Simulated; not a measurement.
# LiVO2 (R-3m): single point with PBE

Aim: the single point of LiVO2 with PBE.

All numbers are computed with an electronic-structure code; they aren't measurements. Logs are shortened: lines on timing, memory, paths and dates and some standing lists are left out, and cuts for length are marked.

## (1) The structure

Symmetry: R-3m, No. 166, trigonal system. The conventional cell has a = 2.837 Å, b = 2.837 Å, c = 14.773 Å, α = 90.00°, β = 90.00°, γ = 120.00°. Li (site symmetry -3m) is surrounded by 6 O at 2.12 Å. Around V (site symmetry -3m) lie 6 O at 1.98 Å. Around O (site symmetry 3m) lie 3 V at 1.98 Å and 3 Li at 2.12 Å.

## (2) Single point, PBE, collinear spin, ferromagnetic start

input.yaml

```yaml
crystal:
  lattice:
    - [1.41865152, 0.81905884, 4.92447067]
    - [-1.41865152, 0.81905884, 4.92447067]
    - [0.0, -1.63811767, 4.92447067]
  atoms:
    - { symbol: Li, position: [0.0, 0.0, 0.0] }
    - { symbol: V, position: [0.5, 0.5, 0.5], spin: 3.5 }
    - { symbol: O, position: [0.2418, 0.2418, 0.2418] }
    - { symbol: O, position: [0.7582, 0.7582, 0.7582] }
hamiltonian:
  xc: pbe
  pseudopotentials: { kind: paw }
magnetization:
  spin_polarized: true
kpoints:
  mp_grid: { grid: [11, 11, 11] }
scf:
  occupations: { method: fermi_dirac, width: 0.05 }
output:
  forces: true
  stress: true
  eigenvalues: true
```

Potentials or basis: built-in PAW.

On the command line:

```console
$ dft run input.yaml --threads 2 --pin off --max-ram 5120MiB --backend cpu --events-out ev --progress --plain --runs-dir out
```

The log of the run:

```text
Warning: where an SCF of this run starts from atoms to list the orders of its open shells, V (site 1, from 0) starts with 3.00 μB on its 3d shell, in the place of the 3.50 μB that the deck gives it: its open shells can hold no more by Hund's first rule. To start from spheres of the given moment, type scf.initial_density.shell_occupations: []
Warning: RAYON_NUM_THREADS=2 ignored (pool sized by the plan → 2); use --threads N
basis.fft_grid_basis auto: the FFT boxes are laid along the combinations [[1, 0, -1], [0, 1, -1], [0, 0, 1]] of the cell's own vectors, 2.837, 2.837 and 5.190 Å long. The dense box has 20×20×36 points. Along the cell's own vectors, as sized, it would have 36×36×36, 3.24 times as many. Of the 12 symmetry operations that the crystal satisfies within crystal.symmetry.tolerance (time reversal apart; of a slab, those that keep its plane) the dense box along the cell's own vectors carries 12, and the one as laid loses 8 of those. basis.fft_grid_basis: typed keeps the cell's own vectors: state it where this run's energies or levels are differenced outside the engine with another run's, or held beside a run that keeps those vectors.
Engine: dft, aarch64-unknown-linux-gnu
Pseudopotentials: kind: paw
Pseudopotential: Li, paw, valence charge 3, recommended cutoff 420 eV (normal), Li.paw
Pseudopotential: V, paw, valence charge 13, recommended cutoff 420 eV (normal), V.paw
Pseudopotential: O, paw, valence charge 6, recommended cutoff 420 eV (normal), O.paw
Functional definition: PBE
  parameter kappa = 0.804
  parameter beta = 0.06672455060314922
  exchange = pbe_x(kappa = kappa, mu = beta*pi^2/3)
  correlation = pbe_c(beta = beta)
Crystal: 4 atoms, lattice volume = 34.332 Å³
Basis set: ecut = 420 eV, 671 PW (Γ), FFT grids on a1−a3, a2−a3, a3, exchange–correlation on 40×40×72 points (8 copies of the dense FFT grid, shifted against one another)
Bands: 20, of which v1, the nominal top of the filled ones, is band 14 counted from 1 (13 counted from 0)
Symmetry: 12 space group operations
Space group: R-3m (ITA 166), of the structure as read, at distance tolerance 3.3e-5 Å
Magnetic group: BNS 166.97 (UNI 1327), of the structure as read, at distance tolerance 3.3e-5 Å
k-points: 146 of 1331
Non-local potential: Li, projectors of the file, l = 0: 3, l = 1: 2, l = 2: 1
Non-local potential: V, projectors of the file, l = 0: 3, l = 1: 2, l = 2: 3, l = 3: 1
Non-local potential: O, projectors of the file, l = 0: 2, l = 1: 2, l = 2: 1
PAW form: soft (Blöchl's): semilocal exchange-correlation on the pseudo side does not see the compensation charge
PAW one-centre angular grid: Li, 110 points (default); XC on 64 Gauss nodes
PAW one-centre angular grid: V, 590 points (default); XC on 64 Gauss nodes
PAW one-centre angular grid: O, 110 points (default); XC on 64 Gauss nodes
Initial density: superposition of atomic densities (chi_scale 0.1, normalization cell, long waves kept (reshape's long-wave potential 0.07 eV rms))
Starting moments: Σ|m| = 3.5 μB on 1 of 4 sites
Initial wavefunctions: pseudopotential atomic-orbital guess
Functional: x = pbe(κ = 0.804, μ = 0.2195149727645171), c = pbe(β = 0.06672455060314922)
SCF iter   1: F=—  HF=-4255.482031 eV  |F-HF|=—  |Δ(HF+E_count)|=         —  Δρ=7.25e-2 (↑3.73e-2 ↓7.25e-2)  dr2=1.66e0  dr2_m=6.27e-1  M=1.931 μB ∫|m|=1.975 μB  β_m=0.30  ethr=3.10e-3  ⟨swp⟩=4.2  Hψ=22458  notcnv=0
Mixer restart at iter 1: flushing history
preconditioner: auto → Kerker (q_TF=auto, 2.637 Å⁻¹)  [metal: Δε(μ)=0.006 eV  Ē_g=12.372 eV  σ=0.050 eV  W_gap=0.03  n_scr=10 (ndim 8)  ℏωp=26.9 eV  f_vac=0.000  D(μ)=3.10/eV (n_scr^D=36)]
spin=Collinear: Kerker preconditioning applied to the charge; magnetization (m = ρ↑ − ρ↓) channel mixes plain (no charge-response kernel on spin).
SCF iter   2: F=—  HF=-4255.664414 eV  |F-HF|=—  |Δ(HF+E_count)|=   1.82e-1  Δρ=5.40e-2 (↑2.83e-2 ↓5.40e-2)  dr2=9.56e-1  dr2_m=3.89e-1  M=1.889 μB ∫|m|=1.917 μB  β_m=0.65  ethr=3.10e-3  ⟨swp⟩=2.0  Hψ=9478  notcnv=0  defer=194
SCF iter   3: F=—  HF=-4255.811250 eV  |F-HF|=—  |Δ(HF+E_count)|=   1.47e-1  Δρ=8.06e-3 (↑6.88e-3 ↓8.06e-3)  dr2=1.22e-1  dr2_m=8.95e-3  M=1.743 μB ∫|m|=1.755 μB  β_m=0.77  ethr=3.10e-3  ⟨swp⟩=2.1  Hψ=11611  notcnv=0  defer=219
SCF iter   4: F=—  HF=-4255.790972 eV  |F-HF|=—  |Δ(HF+E_count)|=   2.03e-2  Δρ=8.75e-3 (↑8.75e-3 ↓4.18e-3)  dr2=3.47e-2  dr2_m=7.66e-3  M=1.614 μB ∫|m|=1.625 μB  β_m=0.83  ethr=4.36e-4  ⟨swp⟩=2.0  Hψ=8505  notcnv=0  defer=217
SCF iter   5: F=—  HF=-4255.796590 eV  |F-HF|=—  |Δ(HF+E_count)|=   5.62e-3  Δρ=4.55e-3 (↑4.55e-3 ↓3.00e-3)  dr2=4.50e-3  dr2_m=3.59e-3  M=1.519 μB ∫|m|=1.530 μB  β_m=0.92  ethr=1.24e-4  ⟨swp⟩=2.2  Hψ=9907  notcnv=0  defer=198
SCF iter   6: F=—  HF=-4255.796783 eV  |F-HF|=—  |Δ(HF+E_count)|=   1.93e-4  Δρ=2.14e-3 (↑2.14e-3 ↓1.89e-3)  dr2=1.32e-3  dr2_m=8.88e-4  M=1.445 μB ∫|m|=1.455 μB  β_m=0.96  ethr=1.61e-5  ⟨swp⟩=2.1  Hψ=11728  notcnv=0  defer=187
SCF iter   7: F=—  HF=-4255.796919 eV  |F-HF|=—  |Δ(HF+E_count)|=   1.36e-4  Δρ=9.81e-4 (↑9.81e-4 ↓9.08e-4)  dr2=9.17e-5  dr2_m=2.58e-4  M=1.404 μB ∫|m|=1.413 μB  β_m=0.98  ethr=4.73e-6  ⟨swp⟩=2.2  Hψ=8469  notcnv=0  defer=187
SCF iter   8: F=—  HF=-4255.796961 eV  |F-HF|=—  |Δ(HF+E_count)|=   4.22e-5  Δρ=4.18e-4 (↑4.18e-4 ↓2.20e-4)  dr2=1.45e-4  dr2_m=7.14e-6  M=1.373 μB ∫|m|=1.382 μB  β_m=0.99  ethr=3.27e-7  ⟨swp⟩=2.1  Hψ=10309  notcnv=0  defer=174
SCF iter   9: F=—  HF=-4255.796962 eV  |F-HF|=—  |Δ(HF+E_count)|=   1.08e-7  Δρ=2.20e-4 (↑2.20e-4 ↓1.75e-4)  dr2=1.20e-6  dr2_m=1.20e-5  M=1.378 μB ∫|m|=1.387 μB  β_m=0.99  ethr=3.27e-7  ⟨swp⟩=2.0  Hψ=7969  notcnv=0  defer=172
SCF iter  10: F=—  HF=-4255.796978 eV  |F-HF|=—  |Δ(HF+E_count)|=   1.70e-5  Δρ=3.27e-5 (↑3.27e-5 ↓1.71e-5)  dr2=5.63e-7  dr2_m=7.31e-8  M=1.373 μB ∫|m|=1.382 μB  β_m=1.00  ethr=4.29e-9  ⟨swp⟩=2.1  Hψ=10181  notcnv=0  defer=171
SCF iter  11: F=—  HF=-4255.796979 eV  |F-HF|=—  |Δ(HF+E_count)|=   1.35e-7  Δρ=2.55e-5 (↑2.55e-5 ↓1.84e-5)  dr2=4.34e-8  dr2_m=1.45e-7  M=1.373 μB ∫|m|=1.382 μB  β_m=1.00  ethr=2.01e-9  ⟨swp⟩=2.0  Hψ=9405  notcnv=0  defer=171
SCF iter  12: F=—  HF=-4255.796979 eV  |F-HF|=—  |Δ(HF+E_count)|=   1.02e-8  Δρ=1.13e-5 (↑1.13e-5 ↓6.24e-6)  dr2=2.09e-8  dr2_m=2.28e-8  M=1.373 μB ∫|m|=1.382 μB  β_m=1.00  ethr=1.55e-10  ⟨swp⟩=2.0  Hψ=9107  notcnv=0  defer=171
SCF iter  13: F=-4255.796979 eV  HF=-4255.796979 eV  |F-HF|=4.46e-11  |Δ(HF+E_count)|=   4.28e-9  Δρ=8.81e-7 (↑8.81e-7 ↓2.62e-7)  dr2=2.36e-10  dr2_m=5.15e-11  M=1.373 μB ∫|m|=1.382 μB  ethr=7.45e-11  ⟨swp⟩=3.5  Hψ=19102  notcnv=0
SCF 1 converged in 13 iterations: F = -4255.796979 eV  dr2 = 2.36e-10
SCF converged after 13 iterations
Magnetization: 1.3727 μB (14.6863 up, 13.3137 down)
Absolute magnetization: 1.3818 μB (∫|ρ↑−ρ↓|, with the PAW one-centre terms)
Spin contamination: 0.0058 ħ² per cell (⟨S²⟩ above its minimum at these occupations)
Per-site moments (μB) at R_I (Å): [(2.8974383422507573e-6, 0.8762140538973612), (0.9872101789640063, 0.8162368745276353), (0.03648522485834429, 0.8162368745276353), (0.036485224858344434, 0.8162368745276355)]
Free energy (F): -4255.796979 eV
Harris-Foulkes:  -4255.796979 eV  (|F-HF|=4.46e-11)
Internal energy: -4255.778473 eV  (E = F + TS)
E sigma→0 (E₀):  -4255.787726 eV
Entropy (-TS):   -0.018505 eV (-4.626 meV/atom)
Fermi energy:    12.480793 eV
--- Per-component energies (eV) ---
  E_band       = -263.302583
  E_kinetic    = 714.068552
  E_local      = -2083.502134  (includes V_loc(G=0)·N_el)
  E_nonlocal   = 17.406338
  E_hartree    = 870.529896
  E_xc         = -290.804558
  E_vxc        = -370.344998  (∫ρ·V_xc dr)
  E_paw        = -1450.422271  (= ΣΔE_a)
  E_vpaw       = -281.995522  (= ΣTr[D̂ρ^β])
  E_aug_tail   = 0.005212  (compensation charges beyond the density's cutoff)
  E_ewald      = -2033.059507
  E_smearing   = -0.018505  (= −TS)
  E_closure    = 0.000000  (closes the sum)
  Σ components = -4255.796979   (vs F -4255.796979, Δ=0.00e0)
--- Forces (eV/Å), atoms counted from 1 ---
  atom   1  Li     0.00000000    -0.00000000     0.00000000
  atom   2  V     -0.00000000     0.00000000    -0.00000000
  atom   3  O      0.00000000     0.00000000     1.43035650
  atom   4  O     -0.00000000    -0.00000000    -1.43035650
  max |Σ_I F_I| component: 4.63e-18 eV/Å
--- Stress (GPa, compression-positive) ---
        8.968886       0.000000       0.000000
        0.000000       8.968886       0.000000
        0.000000       0.000000      11.938585
  P = ⅓ Tr σ = 9.9588 GPa (99.588 kbar)
--- Band table (eV; the first three rows and the last of 292) ---
  k-point 0 ↑: bands = ["-53.4826", "-33.9205", "-27.3351", "-27.1698", "-27.1698", "-8.7467", "-7.3216", "4.0003", "6.2089", "6.2089", "8.2758", "8.8104", "8.8104", "11.4313", "11.4313", "12.3279", "15.0661", "15.0661", "16.3848", "18.6768"]
  k-point 1 ↑: bands = ["-53.4771", "-33.9179", "-27.3260", "-27.2109", "-27.1783", "-8.6439", "-7.3315", "4.1389", "5.9625", "6.2604", "8.2903", "8.4295", "8.6120", "11.4858", "11.6290", "12.3660", "14.8357", "15.0532", "16.7325", "19.2123"]
  k-point 2 ↑: bands = ["-53.4624", "-33.9110", "-27.3217", "-27.2997", "-27.2010", "-8.3652", "-7.3553", "4.5102", "5.5539", "6.3711", "7.1671", "8.2272", "8.4732", "11.4603", "12.0269", "12.5217", "14.5892", "15.0439", "17.5896", "20.3029"]
  k-point 145 ↓: bands = ["-52.2348", "-33.9185", "-26.1788", "-25.9508", "-25.9159", "-8.4146", "-7.4236", "5.3589", "5.9397", "6.5430", "7.4380", "8.3342", "8.6530", "12.9044", "13.1107", "13.5528", "15.3449", "15.5807", "18.3299", "19.1389"]
```

Run time: 7.4 s. Hardware: 2 threads of Arm Neoverse V2, shared host; peak memory 0.44 GiB.

Results:

| Item | Value |
| --- | --- |
| Free energy | -4255.7970 eV |
| Pressure | 10.0 GPa |
| Largest force | 1.430 eV/Å |
| Band gap on the k mesh | none (metal or under the smearing width) |
| Net moment | 1.37 μB per cell |
| Absolute moment | 1.38 μB per cell |
| Site moments | Li +0.00; V +0.99; O +0.04 μB |

Forces on the atoms (eV/Å):
```
Li   0.000  0.000  0.000
V    0.000  0.000  0.000
O    0.000  0.000  1.430
O    0.000  0.000 -1.430
```

Stress tensor (GPa, compression positive):
```
 8.97  0.00  0.00
 0.00  8.97  0.00
 0.00  0.00 11.94
```

Caveat: the pressure holds a Pulay correction of +0.7 GPa for the finite cutoff; semilocal functionals often make such compounds metallic where correlation or magnetic order opens a gap, which also shifts bond lengths; forces of over 1 eV/Å show positions far from the minimum, so gaps and moduli don't describe the material at rest. With open d or f shells a metallic result of PBE can be an artefact of self-interaction; +U or a hybrid may open a gap.
